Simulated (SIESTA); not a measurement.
Crystal: SnS.

```
CELL_PARAMETERS angstrom
11.20000 0.00000 0.00000
0.00000 3.98700 0.00000
0.00000 0.00000 4.33400
ATOMIC_POSITIONS crystal
Sn 0.88060 0.75000 0.88020
Sn 0.61940 0.25000 0.38020
Sn 0.38060 0.75000 0.61980
Sn 0.11940 0.25000 0.11980
S 0.14920 0.75000 0.52070
S 0.35080 0.25000 0.02070
S 0.64920 0.75000 0.97930
S 0.85080 0.25000 0.47930
```

Base run:

| Item | Value |
| --- | --- |
| Program | SIESTA 5.4.2 |
| Functional | LDA |
| Potentials or basis | PseudoDojo 0.4 standard (LDA files) |
| Basis | DZP (energy shift 0.003 Ry; two zetas on semicore shells) |
| Grid cutoff | 500 Ry |
| Energy shift | 0.003 Ry |
| k mesh | 3 × 7 × 6 |
| Occupations | fermi-dirac, width 0.05 eV |
| Spin | no spin polarisation |

Its results: band gap on the k mesh 0.92 eV, indirect (least direct gap 0.96 eV); pressure -1.2 GPa; largest force 0.221 eV/Å.

Task: The run is repeated on the same cell with these changes: functional from LDA to PBEsol; potentials or basis from PseudoDojo 0.4 standard (LDA files) to PseudoDojo 0.4 standard (PBEsol files). What comes out?

Result: Band gap on the k mesh 0.90 eV, indirect (least direct gap 0.92 eV); pressure 0.4 GPa; largest force 0.313 eV/Å.

Caveats: spin-orbit coupling is left out, which moves the levels of the heavy elements; the mesh misses the band edges, which the band path finds closer together; the basis of atomic orbitals isn't converged, which shifts pressures, moduli and gaps.

Wall-clock times with 8 atoms in the input: LDA band structure, 1.9 min; PBEsol band structure, 2 min. They ran on one thread of Arm Neoverse V1. Launch command of the longer: `siesta SnS.fdf > SnS.out 2>&1`. The times give a sense of scale, and aren't a controlled comparison. The hosts were shared, so the times are rough.
